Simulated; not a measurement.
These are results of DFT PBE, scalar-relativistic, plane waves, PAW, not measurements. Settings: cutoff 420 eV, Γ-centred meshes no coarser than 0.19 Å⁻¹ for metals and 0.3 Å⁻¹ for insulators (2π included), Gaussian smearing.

Temperature and zero-point effects are left out. Larger cells and other orderings weren't all tried, so the list isn't exhaustive. For metals, differences of a few meV/atom aren't resolved. Spin–orbit coupling is left out. No run is spin-polarised.

Task: Which is lower for Rb3Bi, the Na3As or the A15 structure, and by how much?

Result: The Na3As structure, by 46 meV/atom. It takes 53.7 Å³/atom against 48.7.

Task: Which is lower for Rb3Bi, the Cu3Au (L1_2) or the ReO3 structure, and by how much?

Result: The ReO3 structure, by 13 meV/atom. It takes 98.3 Å³/atom against 50.3.

Task: Which is lower for Rb3Bi, the Na3As or the BiF3 (D0_3) structure, and by how much?

Result: The Na3As structure, by 29 meV/atom. It takes 53.7 Å³/atom against 47.8.

Cost: 8 of the runs behind this (PBE cell relaxation; inputs of 4 to 8 atoms) took 27 s to 1.8 min of wall time each (median 51 s), on 1 to 4 threads of various AMD EPYC, Arm Neoverse and Intel Xeon processors (where recorded). Some hosts were shared, and the program was a development build.
